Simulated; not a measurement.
# ZnS: B interstitial

The task here is to estimate one member of a computed series from the others.

Method: DFT PBE, scalar-relativistic, plane waves, PAW.

2 further runs of the same task are left out: 2 set aside as unsound or not needed.

### Starting point

Symmetry: F-43m, No. 216, cubic system. The conventional cell has a = 5.442 Å, b = 5.442 Å, c = 5.442 Å, α = 90.00°, β = 90.00°, γ = 90.00°. Zn (site symmetry -43m) is surrounded by 4 S at 2.36 Å. S (site symmetry -43m) is surrounded by 4 Zn at 2.36 Å.

Structure file:

```
CELL_PARAMETERS angstrom
0.00000 2.72115 2.72115
2.72115 0.00000 2.72115
2.72115 2.72115 0.00000
ATOMIC_POSITIONS crystal
Zn 0.00000 0.00000 0.00000
S 0.25000 0.25000 0.25000
```

It goes back to an entry of the Materials Project.

It is the result of an earlier relaxation at this level (volume 20.15 Å³/atom; gap on the mesh: 2.02 eV).

The host's static dielectric tensor, from an earlier linear-response run, has a mean of 9.37.

The perfect supercell (rows 1 1 1; 1 1 -3; -3 1 1 in vectors of this cell) was computed beforehand with the same settings: E(σ→0) = -67563.7630 eV for 32 atoms, gap 3.59 eV on its own mesh.

Set-up of the first run:

File input.yaml:

```yaml
crystal:
  lattice:
    - [5.4423087469, 5.4423087469, 5.4423087469]
    - [-5.4423087469, -5.4423087469, 5.4423087469]
    - [5.4423087469, -5.4423087469, -5.4423087469]
  atoms:
    - { symbol: Zn, position: [0.25, 0.25, 0.5] }
    - { symbol: Zn, position: [0.5, 0.0, 0.5] }
    - { symbol: Zn, position: [0.25, 0.5, 0.25] }
    - { symbol: Zn, position: [0.5097242575, 0.2491703292, 0.2596398083], spin: 0.091 }
    - { symbol: Zn, position: [0.751614165, 0.0073605438, 0.2572969988], spin: 0.091 }
    - { symbol: Zn, position: [0.75, 0.75, 0.5] }
    - { symbol: Zn, position: [0.0, 0.5, 0.5] }
    - { symbol: Zn, position: [0.2592865959, 0.0011786205, 0.7434306381], spin: 0.091 }
    - { symbol: Zn, position: [0.2438449488, 0.7412764567, -0.0078149155], spin: 0.091 }
    - { symbol: Zn, position: [0.5, 0.5, 0.0] }
    - { symbol: Zn, position: [0.7590868186, 0.2570465628, 0.0052144194], spin: 0.091 }
    - { symbol: Zn, position: [0.0, 0.0, 0.0] }
    - { symbol: Zn, position: [0.0, 0.75, 0.25] }
    - { symbol: Zn, position: [0.5026806333, 0.7491644335, 0.7409600053], spin: 0.091 }
    - { symbol: Zn, position: [0.75, 0.5, 0.75] }
    - { symbol: Zn, position: [0.0, 0.25, 0.75] }
    - { symbol: S, position: [0.25, 0.25, 0.75] }
    - { symbol: S, position: [0.5007983917, 0.0017116301, 0.7608653907], spin: 0.091 }
    - { symbol: S, position: [0.25, 0.5, 0.5] }
    - { symbol: S, position: [0.5, 0.25, 0.5] }
    - { symbol: S, position: [0.75, 0.0, 0.5] }
    - { symbol: S, position: [0.75, 0.75, 0.75] }
    - { symbol: S, position: [0.0, 0.5, 0.75] }
    - { symbol: S, position: [0.2610312949, 0.0154260387, 0.0012439574], spin: 0.091 }
    - { symbol: S, position: [0.25, 0.75, 0.25] }
    - { symbol: S, position: [0.5, 0.5, 0.25] }
    - { symbol: S, position: [0.7408809924, 0.2456103584, 0.2480684607], spin: 0.091 }
    - { symbol: S, position: [0.0, 0.0, 0.25] }
    - { symbol: S, position: [0.0, 0.75, 0.5] }
    - { symbol: S, position: [0.5044468628, 0.756528487, 0.0202549611], spin: 0.091 }
    - { symbol: S, position: [0.75, 0.5, 0.0] }
    - { symbol: S, position: [0.0, 0.25, 0.0] }
    - { symbol: B, position: [0.5072516171, -0.0075000259, -0.0036906317], spin: 0.091 }
  host:
    lattice:
      - [0.0, 2.7211543734, 2.7211543734]
      - [2.7211543734, 0.0, 2.7211543734]
      - [2.7211543734, 2.7211543734, 0.0]
    atoms:
      - { symbol: Zn, position: [0.0, 0.0, 0.0] }
      - { symbol: S, position: [0.25, 0.25, 0.25] }
basis:
  ecutwfc: 420
  xc_grid: 2
kpoints:
  mp_grid: { grid: [2, 2, 2], shift: [0.5, 0.5, 0.5] }
hamiltonian:
  xc: pbe
scf:
  occupations: { method: gaussian, width: 0.01 }
output:
  forces: true
  stress: false
  eigenvalues: true
  populations: true
  charged_corrections:
    defect_position: [0.5, 0.0, 0.0]
    epsilon: [[9.3732, 0.0, 0.0], [0.0, 9.3732, 0.0], [0.0, 0.0, 9.3732]]
  write_density: true
  write_potential: true
  elf: true
  volumetric_format: npy
magnetization:
  spin_polarized: true
relax:
  adjacent_minimum: "off"
  f_tol: 0.025
  max_steps: 45
```

On the command line:

```bash
> dft run input.yaml --threads 4 --pin off --max-ram 10240MiB --backend cpu --events-out ev --progress --plain --runs-dir out
```

Steps of the session up to this table: Relaxing the defect, charge 0; Relaxing the defect, charge +1; Relaxing the defect, charge +2; More of the same log: B interstitial, charge +2, atoms relaxed at the host's cell; Charge state +3; More of the same log: B interstitial, charge +3, atoms relaxed at the host's cell.

One of the session's tables, all rows but one given; the rest of the session is left out.

It belongs to the step «Formation energy and levels». 

```
charge  E(defect cell) - E(host) (eV)  image and alignment correction (eV)  over the neutral state, Fermi level at the valence top (eV)  formation energy (eV)  largest move (Å)
    +3                       -173.110                                2.363                                                       -2.610                   1.71              2.80
    +2                       -164.505                                1.059                                                       -0.824                   3.50              2.22
    +1                              ?                                    ?                                                            ?                      ?                 ?
     0                       -151.593                                0.000                                                        0.000                   4.32              2.05
```

Q: Estimate the row for charge = +1 from the others.

Worked estimate for «E(defect cell) - E(host) (eV)». A straight line through the neighbours (2, -164.505) and (0, -151.593) gives -164.505 + (-151.593 + 164.505) × (1 − 2) / (0 − 2) = -158.049; a parabola fitted to 3 rows on both sides gives -157.333.

**Answer.** E(defect cell) - E(host) (eV): -158.992; image and alignment correction (eV): 0.366; over the neutral state, Fermi level at the valence top (eV): -1.519; formation energy (eV): 2.80; largest move (Å): 2.22. In «E(defect cell) - E(host) (eV)» the line misses by +0.943 and the parabola by +1.659.

Atoms are taken from and returned to the elements' standard states: B -155.914 eV an atom at this level. Charged cells are corrected for image charges with the static dielectric tensor and aligned with the host's potential at far atoms (dft place-levels); the valence top of the host lies at 5.514 eV on the runs' scale, and no band-filling term is added.

Limits of these values: In charge +2 the extra carrier would gain by moving to a band edge of the host at this level and cell size; a small cell and a semilocal functional both favour that, so a real bound level isn't ruled out. Warnings in the runs' records: field response mesh resolution.

Time and hardware: 8 of the runs behind this took 1.4 s to 20 min of wall time each (median 1.8 min), on 4 threads of Arm Neoverse V1 or Arm Neoverse V2. Among them: PBE cell relaxation (2 atoms), 3.9 s; PBE single point (32 atoms), 16 s; PBE phonon run, 18 s; PBE relaxation (4 runs, 33 atoms), 3.4 to 20 min each. The times give a sense of scale, and aren't a controlled comparison. The machines were shared, and the program was a development build.
